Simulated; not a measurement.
The cell comes from COD entry 2310318, which wasn't checked; take it as a given geometry. The listed cell was then made from it by scaling, straining or moving an atom.

LaCu2: DFT, LDA, PAW with the program's default frozen-core files, scalar-relativistic. What sets it apart from a plain run of this crystal: volume scaled by 0.94.

Command: `dft run input.yaml --threads 1 --pin off --max-ram 4096MiB --backend cpu --events-out ev --progress --plain --runs-dir out` The run took 6.2 s on 1 thread of Intel(R) Xeon(R) 6975P-C (Granite Rapids), with other jobs on the host, peak memory 0.56 GiB.

```yaml
crystal:
  lattice:
    - [4.2572827534, 0.0, 0.0]
    - [-2.1286413768, 3.6869150156, 0.0]
    - [0.0, 0.0, 3.7292843159]
  atoms:
    - { symbol: La, position: [0.0, 0.0, 0.0] }
    - { symbol: Cu, position: [0.3333333333, 0.6666666667, 0.5] }
    - { symbol: Cu, position: [0.6666666667, 0.3333333333, 0.5] }
kpoints:
  mp_grid: { grid: [11, 11, 11] }
scf:
  occupations: { method: fermi_dirac, width: 0.05 }
hamiltonian:
  xc: lda
  pseudopotentials: { kind: paw }
output:
  forces: true
  stress: true
  eigenvalues: true
  efg: { contact_densities: true }
```

Output (standing set-up lines are left out):

```
Crystal: 3 atoms, lattice volume = 58.536 Å³
Basis set: ecut = 420 eV, 1147 PW (Γ)
Space group: P6/mmm (ITA 191), of the structure as read, at distance tolerance 3.9e-5 Å
SCF iter   1: F=—  HF=-19188.064122 eV  |F-HF|=—  |Δ(HF+E_count)|=         —  Δρ=1.52e-2  dr2=6.28e-2  ethr=1.77e-3  ⟨swp⟩=4.9  Hψ=9893  notcnv=0
preconditioner: auto → Kerker (q_TF=auto, 2.649 Å⁻¹)  [metal: Δε(μ)=0.016 eV  Ē_g=7.074 eV  σ=0.050 eV  W_gap=0.08  n_scr=20 (ndim 8)  ℏωp=27.0 eV  f_vac=0.000  D(μ)=1.58/eV (n_scr^D=8)]
SCF iter   2: F=—  HF=-19188.066834 eV  |F-HF|=—  |Δ(HF+E_count)|=   2.71e-3  Δρ=1.34e-2  dr2=7.85e-2  ethr=1.28e-4  ⟨swp⟩=2.2  Hψ=6545  notcnv=0  defer=5
SCF iter   3: F=—  HF=-19188.049804 eV  |F-HF|=—  |Δ(HF+E_count)|=   1.70e-2  Δρ=2.37e-3  dr2=1.90e-3  ethr=1.28e-4  ⟨swp⟩=2.1  Hψ=4549  notcnv=0  defer=5
SCF iter   4: F=—  HF=-19188.049063 eV  |F-HF|=—  |Δ(HF+E_count)|=   7.41e-4  Δρ=2.84e-4  dr2=8.42e-5  ethr=3.87e-6  ⟨swp⟩=2.0  Hψ=5749  notcnv=0  defer=5
SCF iter   5: F=—  HF=-19188.049046 eV  |F-HF|=—  |Δ(HF+E_count)|=   1.73e-5  Δρ=5.69e-5  dr2=2.68e-6  ethr=1.72e-7  ⟨swp⟩=2.0  Hψ=4126  notcnv=0  defer=5
SCF iter   6: F=—  HF=-19188.049046 eV  |F-HF|=—  |Δ(HF+E_count)|=   7.56e-7  Δρ=1.09e-4  dr2=5.54e-6  ethr=5.47e-9  ⟨swp⟩=2.0  Hψ=5196  notcnv=0  defer=5
SCF iter   7: F=—  HF=-19188.049046 eV  |F-HF|=—  |Δ(HF+E_count)|=   8.86e-7  Δρ=1.80e-5  dr2=1.15e-7  ethr=5.47e-9  ⟨swp⟩=2.0  Hψ=4052  notcnv=0  defer=5
SCF iter   8: F=-19188.049046 eV  HF=-19188.049046 eV  |F-HF|=2.33e-9  |Δ(HF+E_count)|=   1.65e-8  Δρ=2.65e-6  dr2=5.18e-9  ethr=2.04e-10  ⟨swp⟩=5.5  Hψ=11038  notcnv=0
SCF 1 converged in 8 iterations: F = -19188.049046 eV  dr2 = 5.18e-9
  greatest PAW one-centre occupation: 1.000 electrons in one spin orbital (limit 2), on the Cu atom at site 2 (counted from 0), in its partial waves of l = 0
SCF converged after 8 iterations
Free energy (F): -19188.049046 eV
Harris-Foulkes:  -19188.049046 eV  (|F-HF|=2.33e-9)
Internal energy: -19188.035884 eV  (E = F + TS)
E sigma→0 (E₀):  -19188.042465 eV
Entropy (-TS):   -0.013161 eV (-4.387 meV/atom)
Fermi energy:    13.511298 eV
--- Per-component energies (eV) ---
  E_band       = -863.015446
  E_kinetic    = 795.817446
  E_local      = -10768.138805  (includes V_loc(G=0)·N_el)
  E_nonlocal   = 882.236016
  E_hartree    = 4785.321149
  E_xc         = -317.160693
  E_vxc        = -379.302847  (∫ρ·V_xc dr)
  E_paw        = -8426.646291  (= ΣΔE_a)
  E_vpaw       = -964.271682  (= ΣTr[D̂ρ^β])
  E_aug_tail   = 0.000474  (compensation charges beyond the density's cutoff)
  E_ewald      = -6140.687217
  E_core_change = 1.222036  (= ΣΔE_core)
  E_smearing   = -0.013161  (= −TS)
  E_closure    = -0.000000  (closes the sum)
  Σ components = -19188.049046   (vs F -19188.049046, Δ=0.00e0)
--- Forces (eV/Å), atoms counted from 1 ---
  atom   1  La     0.00000000     0.00000000     0.00000000
  atom   2  Cu     0.00000000     0.00000000     0.00000000
  atom   3  Cu     0.00000000    -0.00000000    -0.00000000
  max |Σ_I F_I| component: 4.63e-18 eV/Å
--- Stress (GPa, compression-positive) ---
       -2.285331      -0.000000      -0.000000
       -0.000000      -2.285331       0.000000
       -0.000000       0.000000      -0.994295
  P = ⅓ Tr σ = -1.8550 GPa (-18.550 kbar)
--- PAW observables at the nuclei: V_zz in 10²¹ V/m², potentials from the cell's mean, atoms counted from 1 ---
  atom   1  La V_zz =    +2.915291   η = 0.0000   by run symmetry: allowed
            electrostatic potential = -9878.432653 V   contact ρ = 2238470.454564 e/Å³
  atom   2  Cu V_zz =    +5.622872   η = 0.0000   by run symmetry: allowed
            electrostatic potential = -3760.148160 V   contact ρ = 146798.540911 e/Å³
  atom   3  Cu V_zz =    +5.622872   η = 0.0000   by run symmetry: allowed
            electrostatic potential = -3760.148160 V   contact ρ = 146798.540911 e/Å³
--- Band table (eV; the first three rows and the last of 96) ---
  k-point 0: bands = ["-98.5541", "-98.5418", "-56.3808", "-56.3808", "-56.3804", "-56.3684", "-56.3198", "-56.3198", "-18.9799", "-2.5324", "-2.5324", "-2.3467", "6.9105", "9.4142", "10.0929", "10.0929", "10.1260", "10.1260", "10.3408", "10.3408", "10.5667", "10.7321", "10.7321", "13.6858", "13.6858", "14.0579", "15.1886", "15.3694", "15.6019", "15.6019"]
  k-point 1: bands = ["-98.5541", "-98.5418", "-56.3808", "-56.3808", "-56.3805", "-56.3684", "-56.3198", "-56.3198", "-18.9738", "-2.5242", "-2.5242", "-2.4316", "7.0551", "9.4599", "10.0273", "10.0273", "10.1624", "10.1624", "10.2875", "10.2875", "10.5963", "10.7600", "10.7600", "13.7854", "13.7854", "14.1053", "15.1882", "15.2747", "15.6059", "15.6059"]
  k-point 2: bands = ["-98.5541", "-98.5418", "-56.3808", "-56.3808", "-56.3805", "-56.3684", "-56.3198", "-56.3198", "-18.9574", "-2.6499", "-2.5018", "-2.5018", "7.4531", "9.5830", "9.9261", "9.9261", "10.1652", "10.1652", "10.1900", "10.1900", "10.6775", "10.8130", "10.8130", "14.0148", "14.0607", "14.0607", "15.1258", "15.1868", "15.6177", "15.6177"]
  k-point 95: bands = ["-98.5486", "-98.5473", "-56.3868", "-56.3753", "-56.3741", "-56.3543", "-56.3464", "-56.3138", "-18.8713", "-3.1311", "-2.7454", "-2.6714", "9.0779", "9.4673", "9.6655", "9.7381", "10.3664", "10.4764", "10.7498", "10.7543", "10.8555", "10.8623", "10.9636", "11.4558", "13.5726", "13.9463", "15.0174", "15.5227", "15.6035", "15.7061"]
```
